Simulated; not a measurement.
# TaSeS: energies, forces and stress near the listed structure

Aim: see how energy, forces, stress and gap of TaSeS answer to further strains and shifts, swapped elements, distortions that keep the symmetry. Nothing is relaxed unless a step says so.

Program: an electronic-structure code. Level of theory: DFT PBE, scalar-relativistic, plane waves, PAW. These are calculated values, not measurements.

## Step 1: The structure to begin with

The structure is trigonal, space group P3m1 (No. 156). The conventional cell has a = 3.433 Å, b = 3.433 Å, c = 6.400 Å, α = 90.00°, β = 90.00°, γ = 120.00°. Ta (site symmetry 3m) has 3 S at 2.49 Å and 3 Se at 2.62 Å as nearest neighbours. Around Se (site symmetry 3m) lie 3 Ta at 2.62 Å. S (site symmetry 3m) has 3 Ta at 2.49 Å as nearest neighbours.

Structure file:

```
Ta Se S
1.0
     3.43333    0.00000    0.00000
    -1.71666    2.97335    0.00000
     0.00000    0.00000    6.39995
Ta Se S
1 1 1
Direct
  0.00000 0.00000 0.01060
  0.66667 0.33333 0.74391
  0.33333 0.66667 0.24549
```

The structure comes from the Materials Project (structure only).

## Step 2: A change within the space group

Against the listed cell: strain xx, yy, zz, yz, xz, xy = -1.2, -1.2, +4.8, +0.0, +0.0, +0.0 %; atoms moved by 0.15 Å root mean square, at most 0.21 Å.

Contents of input.yaml:

```yaml
crystal:
  lattice:
    - [3.3917845023, 0.0, 0.0]
    - [-1.6958922512, 2.9373715432, 0.0]
    - [0.0, 0.0, 6.706507605]
  atoms:
    - { symbol: Ta, position: [0.0, 0.0, 0.0256564239] }
    - { symbol: Se, position: [0.66666667, 0.33333333, 0.7108068626] }
    - { symbol: S, position: [0.33333333, 0.66666667, 0.2635367135] }
basis:
  ecutwfc: 420
kpoints:
  mp_grid: { grid: [15, 15, 8] }
hamiltonian:
  xc: pbe
scf:
  occupations: { method: gaussian, width: 0.1 }
output:
  forces: true
  stress: true
  eigenvalues: true
  populations: true
```

The run is started by

```sh
> dft run input.yaml --threads 1 --pin off --max-ram 1331MiB --backend cpu --events-out ev --progress --plain --runs-dir out
```

The log of the run (excerpt; [...] marks lines left out):

```text
Warning: RAYON_NUM_THREADS=1 ignored (pool sized by the plan → 1); use --threads N
[...]
Pseudopotentials: kind: paw
Pseudopotential: Ta, paw, valence charge 13, recommended cutoff 420 eV (normal), Ta.paw
Pseudopotential: Se, paw, valence charge 16, recommended cutoff 420 eV (normal), Se.paw
Pseudopotential: S, paw, valence charge 6, recommended cutoff 420 eV (normal), S.paw
Functional definition: PBE
[...]
Crystal: 3 atoms, lattice volume = 66.816 Å³
Basis set: ecut = 420 eV, 1319 PW (Γ), exchange–correlation on 48×48×90 points (8 copies of the dense FFT grid, shifted against one another)
Bands: 22, of which v1, the nominal top of the filled ones, is band 18 counted from 1 (17 counted from 0)
Symmetry: 6 space group operations
Space group: P3m1 (ITA 156), of the structure as read, at distance tolerance 4.1e-5 Å
k-points: 192 of 1800 (time reversal used)
[...]
SCF iter   1: F=—  HF=-16305.305404 eV  |F-HF|=—  |Δ(HF+E_count)|=         —  Δρ=3.11e-3  dr2=1.90e-2  ethr=1.77e-3  ⟨swp⟩=5.0  Hψ=19616  notcnv=0
[...]
SCF iter   6: F=-16305.305047 eV  HF=-16305.305047 eV  |F-HF|=1.75e-8  |Δ(HF+E_count)|=   1.73e-8  Δρ=4.91e-6  dr2=2.35e-8  ethr=2.86e-10  ⟨swp⟩=6.2  Hψ=18235  notcnv=0
[...]
SCF converged after 6 iterations
Free energy (F): -16305.305047 eV
[...]
E sigma→0 (E₀):  -16305.299150 eV
Entropy (-TS):   -0.011795 eV (-3.932 meV/atom)
Fermi energy:    9.880715 eV
[...]
--- Forces (eV/Å), atoms counted from 1 ---
  atom   1  Ta     0.00000000    -0.00000000    -1.73459542
  atom   2  Se    -0.00000000     0.00000000     3.15638320
  atom   3  S      0.00000000    -0.00000000    -1.42163029
[...]
--- Stress (GPa, compression-positive) ---
       -6.250595       0.000000      -0.000000
       -0.000000      -6.250595      -0.000000
       -0.000000      -0.000000     -20.403305
  P = ⅓ Tr σ = -10.9682 GPa (-109.682 kbar)
--- Band table (eV; the first three rows and the last of 192) ---
  k-point 0: bands = ["-58.9363", "-37.7350", "-37.7302", "-37.7302", "-37.7151", "-37.7151", "-25.3267", "-25.2905", "-25.2905", "-4.2899", "-3.1648", "3.4825", "7.2644", "7.2644", "7.9682", "9.6837", "10.4354", "10.4354", "10.6635", "10.6635", "13.0626", "13.0626"]
[...]
--- Löwdin populations: 3 sites ---
  site symbol       q [e]
     0     Ta     12.4180
     1     Se     16.1805
     2      S      6.2151
  spilling = 0.005324 (of n_electrons = 35.000000)
```

It took 45 s on 1 thread of an x86-64 CPU, shared host; peak memory 0.57 GiB.

Site by site:

```
atom  Löwdin electrons
 Ta1             12.42
 Se2             16.18
  S3              6.22
```

The Löwdin counts miss 0.19 of the 35 electrons, which the atomic orbitals do not span, so they are no charges.

## Step 3: One element swapped, cell strained: Ta → Hf, first probe

What differs from the listed cell: Hf takes all sites of Ta, and lengths are scaled by 1.008 as a first guess of the size; strain xx, yy, zz, yz, xz, xy = +3.7, +3.7, +3.7, +0.0, +0.0, +0.0 %.

Contents of input.yaml:

```yaml
crystal:
  lattice:
    - [3.5883010563, 0.0, 0.0]
    - [-1.7941505282, 3.1075598713, 0.0]
    - [0.0, 0.0, 6.688830457]
  atoms:
    - { symbol: Hf, position: [0.0, 0.0, 0.010597] }
    - { symbol: Se, position: [0.66666667, 0.33333333, 0.743908] }
    - { symbol: S, position: [0.33333333, 0.66666667, 0.245495] }
basis:
  ecutwfc: 420
kpoints:
  mp_grid: { grid: [6, 6, 4] }
hamiltonian:
  xc: pbe
scf:
  occupations: { method: gaussian, width: 0.1 }
output:
  forces: true
  stress: true
  eigenvalues: true
```

The run is started by

```sh
> dft run input.yaml --threads 1 --pin off --max-ram 1331MiB --backend cpu --events-out ev --progress --plain --runs-dir out
```

The log of the run (excerpt; [...] marks lines left out):

```text
Warning: RAYON_NUM_THREADS=1 ignored (pool sized by the plan → 1); use --threads N
[...]
[... 1 set-up line as earlier in the session ...]
Pseudopotential: Hf, paw, valence charge 26, recommended cutoff 420 eV (normal), Hf.paw
[... 3 set-up lines as earlier in the session ...]
[...]
Crystal: 3 atoms, lattice volume = 74.586 Å³
Basis set: ecut = 420 eV, 1469 PW (Γ), exchange–correlation on 48×48×90 points (8 copies of the dense FFT grid, shifted against one another)
Bands: 29, of which v1, the nominal top of the filled ones, is band 24 counted from 1 (23 counted from 0)
[... 1 set-up line as earlier in the session ...]
Space group: P3m1 (ITA 156), of the structure as read, at distance tolerance 4.2e-5 Å
k-points: 24 of 144 (time reversal used)
[...]
SCF iter   1: F=—  HF=-22096.619489 eV  |F-HF|=—  |Δ(HF+E_count)|=         —  Δρ=1.85e-3  dr2=5.53e-3  ethr=1.77e-3  ⟨swp⟩=5.1  Hψ=2567  notcnv=0
[...]
SCF iter   7: F=-22096.619173 eV  HF=-22096.619173 eV  |F-HF|=4.37e-9  |Δ(HF+E_count)|=   2.91e-8  Δρ=3.74e-6  dr2=6.68e-9  ethr=2.08e-10  ⟨swp⟩=7.5  Hψ=2926  notcnv=0
[...]
SCF converged after 7 iterations
Free energy (F): -22096.619173 eV
[...]
E sigma→0 (E₀):  -22096.616535 eV
Entropy (-TS):   -0.005275 eV (-1.758 meV/atom)
Fermi energy:    9.604085 eV
[...]
--- Forces (eV/Å), atoms counted from 1 ---
  atom   1  Hf     0.00000000     0.00000000     0.11413858
  atom   2  Se     0.00000000    -0.00000000     1.21524210
  atom   3  S     -0.00000000     0.00000000    -1.32950831
[...]
--- Stress (GPa, compression-positive) ---
        1.022546      -0.000000      -0.000000
        0.000000       1.022546      -0.000000
       -0.000000      -0.000000      -8.742396
  P = ⅓ Tr σ = -2.2324 GPa (-22.324 kbar)
--- Band table (eV; the first three rows and the last of 24) ---
[...]
```

It took 8.1 s on 1 thread of an x86-64 CPU, shared host; peak memory 0.37 GiB.

## Step 4: Substitution of an element, cell strained: Ta → Hf

input.yaml: that of step 3 with these lines changed.

```diff
@@ -12,3 +12,3 @@
 kpoints:
-  mp_grid: { grid: [6, 6, 4] }
+  mp_grid: { grid: [15, 15, 6] }
 hamiltonian:
```

The run is started by

```sh
> dft run input.yaml --threads 1 --pin off --max-ram 1331MiB --backend cpu --events-out ev --progress --plain --runs-dir out
```

The log of the run (excerpt; [...] marks lines left out):

```text
Warning: RAYON_NUM_THREADS=1 ignored (pool sized by the plan → 1); use --threads N
[...]
[... 5 set-up lines as earlier in the session ...]
[...]
Crystal: 3 atoms, lattice volume = 74.586 Å³
Basis set: ecut = 420 eV, 1469 PW (Γ), exchange–correlation on 48×48×90 points (8 copies of the dense FFT grid, shifted against one another)
Bands: 29, of which v1, the nominal top of the filled ones, is band 24 counted from 1 (23 counted from 0)
[... 2 set-up lines as earlier in the session ...]
k-points: 146 of 1350 (time reversal used)
[...]
SCF iter   1: F=—  HF=-22096.645749 eV  |F-HF|=—  |Δ(HF+E_count)|=         —  Δρ=1.94e-3  dr2=6.17e-3  ethr=1.77e-3  ⟨swp⟩=5.2  Hψ=15706  notcnv=0
[...]
SCF iter   9: F=-22096.645208 eV  HF=-22096.645208 eV  |F-HF|=9.19e-9  |Δ(HF+E_count)|=   8.09e-8  Δρ=4.18e-6  dr2=2.26e-8  ethr=2.08e-10  ⟨swp⟩=7.7  Hψ=16996  notcnv=0
[...]
SCF converged after 9 iterations
Free energy (F): -22096.645208 eV
[...]
E sigma→0 (E₀):  -22096.644435 eV
Entropy (-TS):   -0.001546 eV (-0.515 meV/atom)
Fermi energy:    9.581854 eV
[...]
--- Forces (eV/Å), atoms counted from 1 ---
  atom   1  Hf     0.00000000     0.00000000     0.09616478
  atom   2  Se     0.00000000    -0.00000000     1.24746495
  atom   3  S     -0.00000000     0.00000000    -1.34369105
[...]
--- Stress (GPa, compression-positive) ---
        1.030941       0.000000      -0.000000
       -0.000000       1.030941      -0.000000
       -0.000000      -0.000000      -8.897166
  P = ⅓ Tr σ = -2.2784 GPa (-22.784 kbar)
--- Band table (eV; the first three rows and the last of 146) ---
[...]
```

It took 46 s on 1 thread of an x86-64 CPU, shared host; peak memory 0.54 GiB.

## Step 5: A distortion that keeps the symmetry

The change: strain xx, yy, zz, yz, xz, xy = -5.9, -5.9, +0.1, +0.0, +0.0, +0.0 %; atoms moved by 0.06 Å root mean square, at most 0.08 Å.

Contents of input.yaml:

```yaml
crystal:
  lattice:
    - [3.2301777642, 0.0, 0.0]
    - [-1.6150888822, 2.7974160026, 0.0]
    - [0.0, 0.0, 6.4052619585]
  atoms:
    - { symbol: Ta, position: [0.0, 0.0, 0.0057911687] }
    - { symbol: Se, position: [0.66666667, 0.33333333, 0.7570121299] }
    - { symbol: S, position: [0.33333333, 0.66666667, 0.2371967014] }
basis:
  ecutwfc: 420
kpoints:
  mp_grid: { grid: [15, 15, 8] }
hamiltonian:
  xc: pbe
scf:
  occupations: { method: gaussian, width: 0.1 }
output:
  forces: true
  stress: true
  eigenvalues: true
```

The run is started by

```sh
> dft run input.yaml --threads 1 --pin off --max-ram 1331MiB --backend cpu --events-out ev --progress --plain --runs-dir out
```

The log of the run (excerpt; [...] marks lines left out):

```text
Warning: RAYON_NUM_THREADS=1 ignored (pool sized by the plan → 1); use --threads N
[...]
[... 5 set-up lines as earlier in the session ...]
[...]
Crystal: 3 atoms, lattice volume = 57.879 Å³
Basis set: ecut = 420 eV, 1137 PW (Γ), exchange–correlation on 48×48×90 points (8 copies of the dense FFT grid, shifted against one another)
Bands: 22, of which v1, the nominal top of the filled ones, is band 18 counted from 1 (17 counted from 0)
[... 1 set-up line as earlier in the session ...]
Space group: P3m1 (ITA 156), of the structure as read, at distance tolerance 3.9e-5 Å
k-points: 192 of 1800 (time reversal used)
[...]
SCF iter   1: F=—  HF=-16305.466779 eV  |F-HF|=—  |Δ(HF+E_count)|=         —  Δρ=2.62e-3  dr2=5.89e-3  ethr=1.77e-3  ⟨swp⟩=5.6  Hψ=19546  notcnv=0
[...]
SCF iter   6: F=-16305.465533 eV  HF=-16305.465533 eV  |F-HF|=1.50e-9  |Δ(HF+E_count)|=   2.71e-8  Δρ=4.66e-6  dr2=1.04e-8  ethr=2.86e-10  ⟨swp⟩=7.1  Hψ=19997  notcnv=0
[...]
SCF converged after 6 iterations
Free energy (F): -16305.465533 eV
[...]
E sigma→0 (E₀):  -16305.461792 eV
Entropy (-TS):   -0.007482 eV (-2.494 meV/atom)
Fermi energy:    12.132900 eV
[...]
--- Forces (eV/Å), atoms counted from 1 ---
  atom   1  Ta     0.00000000     0.00000000     1.37086656
  atom   2  Se     0.00000000    -0.00000000    -3.36561089
  atom   3  S      0.00000000     0.00000000     1.99469793
[...]
--- Stress (GPa, compression-positive) ---
       24.154759       0.000000       0.000000
        0.000000      24.154759       0.000000
        0.000000       0.000000      23.485781
  P = ⅓ Tr σ = 23.9318 GPa (239.318 kbar)
--- Band table (eV; the first three rows and the last of 192) ---
[... band rows left out ...]
[...]
```

It took 36 s on 1 thread of an x86-64 CPU, shared host; peak memory 0.55 GiB.

## Step 6: A distortion that keeps the symmetry

Against the listed cell: strain xx, yy, zz, yz, xz, xy = -3.8, -3.8, +2.2, +0.0, +0.0, +0.0 %; atoms moved by 0.06 Å root mean square, at most 0.08 Å.

Contents of input.yaml:

```yaml
crystal:
  lattice:
    - [3.3045436437, 0.0, 0.0]
    - [-1.6522718219, 2.8618187434, 0.0]
    - [0.0, 0.0, 6.5438848755]
  atoms:
    - { symbol: Ta, position: [0.0, 0.0, 0.0177322278] }
    - { symbol: Se, position: [0.66666667, 0.33333333, 0.7500179059] }
    - { symbol: S, position: [0.33333333, 0.66666667, 0.2322498662] }
basis:
  ecutwfc: 420
kpoints:
  mp_grid: { grid: [15, 15, 8] }
hamiltonian:
  xc: pbe
scf:
  occupations: { method: gaussian, width: 0.1 }
output:
  forces: true
  stress: true
  eigenvalues: true
  populations: true
```

The run is started by

```sh
> dft run input.yaml --threads 1 --pin off --max-ram 1331MiB --backend cpu --events-out ev --progress --plain --runs-dir out
```

The log of the run (excerpt; [...] marks lines left out):

```text
Warning: RAYON_NUM_THREADS=1 ignored (pool sized by the plan → 1); use --threads N
[...]
[... 5 set-up lines as earlier in the session ...]
[...]
Crystal: 3 atoms, lattice volume = 61.886 Å³
Basis set: ecut = 420 eV, 1245 PW (Γ), exchange–correlation on 48×48×90 points (8 copies of the dense FFT grid, shifted against one another)
Bands: 22, of which v1, the nominal top of the filled ones, is band 18 counted from 1 (17 counted from 0)
[... 1 set-up line as earlier in the session ...]
Space group: P3m1 (ITA 156), of the structure as read, at distance tolerance 4.0e-5 Å
k-points: 192 of 1800 (time reversal used)
[...]
SCF iter   6: F=-16305.877027 eV  HF=-16305.877027 eV  |F-HF|=1.99e-8  |Δ(HF+E_count)|=   1.72e-8  Δρ=5.23e-6  dr2=1.90e-8  ethr=2.86e-10  ⟨swp⟩=6.5  Hψ=19462  notcnv=0
[...]
SCF converged after 6 iterations
Free energy (F): -16305.877027 eV
[...]
E sigma→0 (E₀):  -16305.872878 eV
Entropy (-TS):   -0.008299 eV (-2.766 meV/atom)
Fermi energy:    11.164529 eV
[...]
--- Forces (eV/Å), atoms counted from 1 ---
  atom   1  Ta    -0.00000000     0.00000000    -1.91733016
  atom   2  Se    -0.00000000     0.00000000    -0.26836142
  atom   3  S      0.00000000    -0.00000000     2.18577895
[...]
--- Stress (GPa, compression-positive) ---
       12.703920      -0.000000      -0.000000
        0.000000      12.703920       0.000000
       -0.000000       0.000000       9.574197
  P = ⅓ Tr σ = 11.6607 GPa (116.607 kbar)
--- Band table (eV; the first three rows and the last of 192) ---
[... band rows left out ...]
[...]
--- Löwdin populations: 3 sites ---
  site symbol       q [e]
     0     Ta     12.5454
     1     Se     16.1229
     2      S      6.1372
  spilling = 0.005558 (of n_electrons = 35.000000)
```

Wall time 50 s (1 thread of an x86-64 CPU, shared host); peak memory 0.55 GiB.

Site by site:

```
atom  Löwdin electrons
 Ta1             12.55
 Se2             16.12
  S3              6.14
```

The Löwdin counts miss 0.19 of the 35 electrons, which the atomic orbitals do not span, so they are no charges.

## Step 7: A change within a subgroup

The change: strain xx, yy, zz, yz, xz, xy = -1.6, -1.8, -3.4, -1.2, -2.0, +0.1 %; atoms moved by 0.03 Å root mean square, at most 0.04 Å.

Contents of input.yaml:

```yaml
crystal:
  lattice:
    - [3.377158526, 0.0034333278, -0.0686665554]
    - [-1.685605914, 2.9195393274, -8.904e-06]
    - [-0.127999, -0.0739194225, 6.1795997215]
  atoms:
    - { symbol: Ta, position: [0.0006583041, 0.000329152, 0.008068726] }
    - { symbol: Se, position: [0.6564140901, 0.3282070401, 0.7477875091] }
    - { symbol: S, position: [0.3429276058, 0.6714638079, 0.2441437649] }
basis:
  ecutwfc: 420
kpoints:
  mp_grid: { grid: [15, 15, 8] }
hamiltonian:
  xc: pbe
scf:
  occupations: { method: gaussian, width: 0.1 }
output:
  forces: true
  stress: true
  eigenvalues: true
```

The run is started by

```sh
> dft run input.yaml --threads 1 --pin off --max-ram 1331MiB --backend cpu --events-out ev --progress --plain --runs-dir out
```

The log of the run:

```text
Warning: 1 symmetry operations that the atoms keep within the bar at which the run's group was sought (crystal.symmetry.tolerance 1.0e-5, or twice it) were not taken beside the 1 unitary ones that the detection took (of a slab, those that keep its plane). If the more symmetric cell is meant, write the vectors of crystal.lattice to more decimals, or, with the positions in fractional coordinates, give it by lengths and angles (which lays the cell in the standard orientation, to which the deck's other Cartesian keys then refer), with the lengths that are meant to be equal typed equal, the angles likewise, and each angle that the symmetry fixes typed at its exact value (of a frozen-density pass: in the run whose state it reads). The detection then takes those 1 too, where the atoms keep them as a group. The lattice (crystal.lattice as typed, or as saved on a frozen-density pass laid at its state's geometry) misses each of them by more than the tolerance, the farthest off changing a squared length by the fraction 1.4e-5. The run does not impose them: its cell is that one, or, where this deck is also told that its lattice was moved onto its group, that cell laid onto the operations that were taken. If the cell is strained on purpose, what lies past the tolerance is rightly left out.
Warning: RAYON_NUM_THREADS=1 ignored (pool sized by the plan → 1); use --threads N
Engine: dft, x86_64-unknown-linux-gnu
[... 5 set-up lines as earlier in the session ...]
  parameter kappa = 0.804
  parameter beta = 0.06672455060314922
  exchange = pbe_x(kappa = kappa, mu = beta*pi^2/3)
  correlation = pbe_c(beta = beta)
Crystal: 3 atoms, lattice volume = 60.931 Å³
Basis set: ecut = 420 eV, 1203 PW (Γ), exchange–correlation on 48×48×90 points (8 copies of the dense FFT grid, shifted against one another)
Bands: 22, of which v1, the nominal top of the filled ones, is band 18 counted from 1 (17 counted from 0)
Symmetry: 1 space group operations
Space group: P1 (ITA 1), of the structure as read, at distance tolerance 3.9e-5 Å
k-points: 901 of 1800 (time reversal used)
Non-local potential: Ta, projectors of the file, l = 0: 3, l = 1: 2, l = 2: 2, l = 3: 1
Non-local potential: Se, projectors of the file, l = 0: 2, l = 1: 2, l = 2: 3, l = 3: 1
Non-local potential: S, projectors of the file, l = 0: 2, l = 1: 2, l = 2: 2
PAW form: soft (Blöchl's): semilocal exchange-correlation on the pseudo side does not see the compensation charge
PAW one-centre angular grid: Ta, 590 points (default); XC on 64 Gauss nodes
PAW one-centre angular grid: Se, 590 points (default); XC on 64 Gauss nodes
PAW one-centre angular grid: S, 110 points (default); XC on 64 Gauss nodes
Initial density: superposition of atomic densities (neutral atoms: chi_scale 0, normalization atom), corrected by the library's trained network
Initial wavefunctions: pseudopotential atomic-orbital guess
Functional: x = pbe(κ = 0.804, μ = 0.2195149727645171), c = pbe(β = 0.06672455060314922)
SCF iter   1: F=—  HF=-16305.960414 eV  |F-HF|=—  |Δ(HF+E_count)|=         —  Δρ=1.91e-3  dr2=2.14e-3  ethr=1.77e-3  ⟨swp⟩=5.6  Hψ=93674  notcnv=0
preconditioner: auto → LDOS  [metal: Δε(μ)=0.003 eV  Ē_g=8.859 eV  σ=0.100 eV  W_gap=0.02  n_scr=22 (ndim 8)  ℏωp=19.6 eV  f_vac=0.034  D(μ)=1.58/eV (n_scr^D=10)  β→1.0]
SCF iter   2: F=—  HF=-16305.960681 eV  |F-HF|=—  |Δ(HF+E_count)|=   2.67e-4  Δρ=9.72e-4  dr2=1.57e-3  ethr=6.13e-6  ⟨swp⟩=2.5  Hψ=44122  notcnv=0
SCF iter   3: F=—  HF=-16305.960331 eV  |F-HF|=—  |Δ(HF+E_count)|=   3.50e-4  Δρ=2.29e-4  dr2=2.56e-5  ethr=4.48e-6  ⟨swp⟩=2.0  Hψ=25650  notcnv=0
SCF iter   4: F=—  HF=-16305.960370 eV  |F-HF|=—  |Δ(HF+E_count)|=   3.94e-5  Δρ=4.68e-5  dr2=1.26e-6  ethr=7.31e-8  ⟨swp⟩=2.0  Hψ=27487  notcnv=0
iter 5 did not close the SCF: its close was put off for the readings that it lacked (scf_convergence_deferred on its scf_iter line)
SCF iter   5: F=-16305.960371 eV  HF=-16305.960371 eV  |F-HF|=6.40e-9  |Δ(HF+E_count)|=   3.86e-7  Δρ=1.26e-5  dr2=9.39e-8  ethr=3.60e-9  ⟨swp⟩=2.0  Hψ=28543  notcnv=0
```

It took 2 min on 1 thread of an x86-64 CPU, shared host.

Time ran out before the run ended; nothing from it is used below.

[end of part 1 of 2]
